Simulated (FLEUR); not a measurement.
A run of FLEUR MaX-R8.1 (later development tree) is set up as follows.

inp.xml

```xml
<?xml version="1.0" encoding="UTF-8" standalone="no"?>
<fleurInput fleurInputVersion="0.39">
   <comment>
      TiRh                                                                                                
   </comment>
   <calculationSetup>
      <cutoffs Kmax="4.56" Gmax="14.1" GmaxXC="14.1" numbands="0"/>
      <scfLoop itmax="60" minDistance="0.00001" maxIterBroyd="15" imix="Anderson" alpha="0.05" precondParam="0.0" spinf="2.0" sdNocoIR="T"/>
      <coreElectrons ctail="T" frcor="F" kcrel="0" coretail_lmax="0"/>
      <xcFunctional name="vwn" relativisticCorrections="F"/>
      <magnetism jspins="1"/>
      <soc l_soc="F" theta="0.0" phi="0.0" spav="F"/>
      <expertModes spex="0" secvar="F"/>
      <geometryOptimization l_f="F" forcealpha="1.0" forcemix="BFGS" epsdisp="0.00001" epsforce="0.00001"/>
      <ldaU l_linMix="F" mixParam="0.05" spinf="1.0"/>
   </calculationSetup>
   <cell>
      <bzIntegration valenceElectrons="29.0" mode="hist" fermiSmearingEnergy="0.00183747">
         <kPointListSelection listName="default-1"/>
         <!-- k-points included here -->
         <xi:include xmlns:xi="http://www.w3.org/2001/XInclude" href="kpts.xml"> </xi:include>
      </bzIntegration>
      <!-- symmetry operations included here -->
      <xi:include xmlns:xi="http://www.w3.org/2001/XInclude" href="sym.xml"> </xi:include>
      <bulkLattice scale="1.0">
         <bravaisMatrix>
            <row-1>    5.6465016603047999     0.0000000000000000     0.0000000000000000</row-1>
            <row-2>    0.0000000000000000     5.6465016603047999     0.0000000000000000</row-2>
            <row-3>    0.0000000000000000     0.0000000000000000     6.3305825174099999</row-3>
         </bravaisMatrix>
      </bulkLattice>
   </cell>
   <atomSpecies>
      <species name="Rhodium (Rh)" element="Rh" atomicNumber="45">
         <mtSphere radius="2.53" gridPoints="843" logIncrement="0.015"/>
         <atomicCutoffs lmax="10" lnonsphr="10"/>
         <electronConfig flipSpins="F">
            <coreConfig>(1s1/2) (2s1/2) (2p1/2) (2p3/2) (3s1/2) (3p1/2) (3p3/2) (3d3/2) (3d5/2)</coreConfig>
            <valenceConfig>(4s1/2) (4p1/2) (4p3/2) (5s1/2) (4d3/2) (4d5/2)</valenceConfig>
            <stateOccupation state="(5s1/2)" spinUp="0.500000" spinDown="0.500000"/>
            <stateOccupation state="(4d3/2)" spinUp="1.600000" spinDown="1.600000"/>
            <stateOccupation state="(4d5/2)" spinUp="2.400000" spinDown="2.400000"/>
         </electronConfig>
         <energyParameters s="5" p="5" d="4" f="4"/>
         <lo type="SCLO" l="0" n="4" eDeriv="0"/>
         <lo type="SCLO" l="1" n="4" eDeriv="0"/>
         <lo type="SCLO" l="1" n="4" eDeriv="1"/>
         <lo type="SCLO" l="2" n="4" eDeriv="2"/>
         <lo type="SCLO" l="3" n="4" eDeriv="2"/>
      </species>
      <species name="Titanium (Ti)" element="Ti" atomicNumber="22">
         <mtSphere radius="2.15" gridPoints="717" logIncrement="0.017"/>
         <atomicCutoffs lmax="9" lnonsphr="9"/>
         <electronConfig flipSpins="F">
            <coreConfig>(1s1/2) (2s1/2) (2p1/2) (2p3/2)</coreConfig>
            <valenceConfig>(3s1/2) (3p1/2) (3p3/2) (4s1/2) (3d3/2) (3d5/2)</valenceConfig>
            <stateOccupation state="(3d3/2)" spinUp="0.400000" spinDown="0.400000"/>
            <stateOccupation state="(3d5/2)" spinUp="0.600000" spinDown="0.600000"/>
         </electronConfig>
         <energyParameters s="4" p="4" d="3" f="4"/>
         <lo type="SCLO" l="0" n="3" eDeriv="0"/>
         <lo type="SCLO" l="1" n="3" eDeriv="0"/>
         <lo type="SCLO" l="1" n="3" eDeriv="1"/>
         <lo type="SCLO" l="2" n="3" eDeriv="2"/>
         <lo type="SCLO" l="3" n="4" eDeriv="2"/>
      </species>
   </atomSpecies>
   <atomGroups>
      <atomGroup species="Rhodium (Rh)">
         <relPos label="                   1">.0000000000 .0000000000 .0000000000</relPos>
         <force calculate="T" relaxXYZ="TTT"/>
      </atomGroup>
      <atomGroup species="Titanium (Ti)">
         <relPos label="                   2">1.000/2.000 1.000/2.000 1.000/2.000</relPos>
         <force calculate="T" relaxXYZ="TTT"/>
      </atomGroup>
   </atomGroups>
   <output dos="F" band="F" slice="F">
      <checks vchk="F" cdinf="F"/>
      <bandDOS minEnergy="-.5*Htr" maxEnergy="0.5*Htr" sigma="0.015" storeEVData="T"/>
      <vacuumDOS vacdos="F" integ="F" star="F" nstars="0" locx1="0.0" locy1="0.0" locx2="0.0" locy2="0.0" nstm="0" tworkf="0.0"/>
      <unfoldingBand unfoldBand="F" supercellX="1" supercellY="1" supercellZ="1"/>
      <plotting iplot="0" polar="F">
         <plot TwoD="T" vec1="  1.0  0.0  0.0" vec2="  0.0  1.0  0.0" vec3="  0.0  0.0  1.0" zero="  0.0  0.0  0.0" file="plot"/>
      </plotting>
      <chargeDensitySlicing numkpt="0" minEigenval="0.0" maxEigenval="0.0" nnne="0" pallst="F"/>
      <specialOutput eonly="F"/>
      <moessbauerParams electricFieldGradient="T" isomerShift="T" coreHyperfine="T" valenceHyperfine="T"/>
      <magneticCircularDichroism mcd="F" energyLo="-10.0" energyUp="0.0"/>
   </output>
  <!-- We include the file relax.xml here to enable relaxations (see documentation) -->
  <xi:include xmlns:xi="http://www.w3.org/2001/XInclude" href="relax.xml"> <xi:fallback/> </xi:include>
</fleurInput>
```

File crystal.txt:

```
TiRh
&input cartesian=F /
2.9880000000  0.0000000000  0.0000000000
0.0000000000  2.9880000000  0.0000000000
0.0000000000  0.0000000000  3.3500000000
1.8897261246
1.0 1.0 1.0

2
45 0.0000000000  0.0000000000  0.0000000000
22 0.5000000000  0.5000000000  0.5000000000

&kpt div1=9 div2=9 div3=8 gamma=T /
```

Contents of inp.xml (dos):

```
<?xml version="1.0" encoding="UTF-8" standalone="no"?>
<fleurInput fleurInputVersion="0.39">
   <comment>
      TiRh                                                                                                
   </comment>
   <calculationSetup>
      <cutoffs Kmax="4.56" Gmax="14.1" GmaxXC="14.1" numbands="0"/>
      <scfLoop itmax="60" minDistance="0.00001" maxIterBroyd="15" imix="Anderson" alpha="0.05" precondParam="0.0" spinf="2.0" sdNocoIR="T"/>
      <coreElectrons ctail="T" frcor="F" kcrel="0" coretail_lmax="0"/>
      <xcFunctional name="vwn" relativisticCorrections="F"/>
      <magnetism jspins="1"/>
      <soc l_soc="F" theta="0.0" phi="0.0" spav="F"/>
      <expertModes spex="0" secvar="F"/>
      <geometryOptimization l_f="F" forcealpha="1.0" forcemix="BFGS" epsdisp="0.00001" epsforce="0.00001"/>
      <ldaU l_linMix="F" mixParam="0.05" spinf="1.0"/>
   </calculationSetup>
   <cell>
      <bzIntegration valenceElectrons="29.0" mode="hist" fermiSmearingEnergy="0.00183747">
         <kPointListSelection listName="default-1"/>
         <!-- k-points included here -->
         <xi:include xmlns:xi="http://www.w3.org/2001/XInclude" href="kpts.xml"> </xi:include>
      </bzIntegration>
      <!-- symmetry operations included here -->
      <xi:include xmlns:xi="http://www.w3.org/2001/XInclude" href="sym.xml"> </xi:include>
      <bulkLattice scale="1.0">
         <bravaisMatrix>
            <row-1>    5.6465016603047999     0.0000000000000000     0.0000000000000000</row-1>
            <row-2>    0.0000000000000000     5.6465016603047999     0.0000000000000000</row-2>
            <row-3>    0.0000000000000000     0.0000000000000000     6.3305825174099999</row-3>
         </bravaisMatrix>
      </bulkLattice>
   </cell>
   <atomSpecies>
      <species name="Rhodium (Rh)" element="Rh" atomicNumber="45">
         <mtSphere radius="2.53" gridPoints="843" logIncrement="0.015"/>
         <atomicCutoffs lmax="10" lnonsphr="10"/>
         <electronConfig flipSpins="F">
            <coreConfig>(1s1/2) (2s1/2) (2p1/2) (2p3/2) (3s1/2) (3p1/2) (3p3/2) (3d3/2) (3d5/2)</coreConfig>
            <valenceConfig>(4s1/2) (4p1/2) (4p3/2) (5s1/2) (4d3/2) (4d5/2)</valenceConfig>
            <stateOccupation state="(5s1/2)" spinUp="0.500000" spinDown="0.500000"/>
            <stateOccupation state="(4d3/2)" spinUp="1.600000" spinDown="1.600000"/>
            <stateOccupation state="(4d5/2)" spinUp="2.400000" spinDown="2.400000"/>
         </electronConfig>
         <energyParameters s="5" p="5" d="4" f="4"/>
         <lo type="SCLO" l="0" n="4" eDeriv="0"/>
         <lo type="SCLO" l="1" n="4" eDeriv="0"/>
         <lo type="SCLO" l="1" n="4" eDeriv="1"/>
         <lo type="SCLO" l="2" n="4" eDeriv="2"/>
         <lo type="SCLO" l="3" n="4" eDeriv="2"/>
      </species>
      <species name="Titanium (Ti)" element="Ti" atomicNumber="22">
         <mtSphere radius="2.15" gridPoints="717" logIncrement="0.017"/>
         <atomicCutoffs lmax="9" lnonsphr="9"/>
         <electronConfig flipSpins="F">
            <coreConfig>(1s1/2) (2s1/2) (2p1/2) (2p3/2)</coreConfig>
            <valenceConfig>(3s1/2) (3p1/2) (3p3/2) (4s1/2) (3d3/2) (3d5/2)</valenceConfig>
            <stateOccupation state="(3d3/2)" spinUp="0.400000" spinDown="0.400000"/>
            <stateOccupation state="(3d5/2)" spinUp="0.600000" spinDown="0.600000"/>
         </electronConfig>
         <energyParameters s="4" p="4" d="3" f="4"/>
         <lo type="SCLO" l="0" n="3" eDeriv="0"/>
         <lo type="SCLO" l="1" n="3" eDeriv="0"/>
         <lo type="SCLO" l="1" n="3" eDeriv="1"/>
         <lo type="SCLO" l="2" n="3" eDeriv="2"/>
         <lo type="SCLO" l="3" n="4" eDeriv="2"/>
      </species>
   </atomSpecies>
   <atomGroups>
      <atomGroup species="Rhodium (Rh)">
         <relPos label="                   1">.0000000000 .0000000000 .0000000000</relPos>
         <force calculate="T" relaxXYZ="TTT"/>
      </atomGroup>
      <atomGroup species="Titanium (Ti)">
         <relPos label="                   2">1.000/2.000 1.000/2.000 1.000/2.000</relPos>
         <force calculate="T" relaxXYZ="TTT"/>
      </atomGroup>
   </atomGroups>
   <output dos="T" band="F" slice="F">
      <checks vchk="F" cdinf="F"/>
      <bandDOS minEnergy="-0.8*Htr" maxEnergy="0.5*Htr" sigma="0.005" storeEVData="T"/>
      <vacuumDOS vacdos="F" integ="F" star="F" nstars="0" locx1="0.0" locy1="0.0" locx2="0.0" locy2="0.0" nstm="0" tworkf="0.0"/>
      <unfoldingBand unfoldBand="F" supercellX="1" supercellY="1" supercellZ="1"/>
      <plotting iplot="0" polar="F">
         <plot TwoD="T" vec1="  1.0  0.0  0.0" vec2="  0.0  1.0  0.0" vec3="  0.0  0.0  1.0" zero="  0.0  0.0  0.0" file="plot"/>
      </plotting>
      <chargeDensitySlicing numkpt="0" minEigenval="0.0" maxEigenval="0.0" nnne="0" pallst="F"/>
      <specialOutput eonly="F"/>
      <moessbauerParams electricFieldGradient="T" isomerShift="T" coreHyperfine="T" valenceHyperfine="T"/>
      <magneticCircularDichroism mcd="F" energyLo="-10.0" energyUp="0.0"/>
   </output>
  <!-- We include the file relax.xml here to enable relaxations (see documentation) -->
  <xi:include xmlns:xi="http://www.w3.org/2001/XInclude" href="relax.xml"> <xi:fallback/> </xi:include>
</fleurInput>
```

Potentials or basis: all-electron, FLAPW.

The run is started by

```sh
$ inpgen -f crystal.txt -profile fastHighL
$ # inp.xml edited to the form shown
$ fleur_MPI
$ fleur_MPI   # second run, on inp.xml (dos)
```

(1) Estimate the band gap on the k mesh.

## Answers

(1) none (metal or under the smearing width).

Cost: the FLEUR run behind this (2 atoms in its input) took 77 s on one thread of Arm Neoverse V2. Launch command: `inpgen -f crystal.txt -profile fastHighL; fleur_MPI; fleur_MPI (dos)`. The host was shared with other jobs.
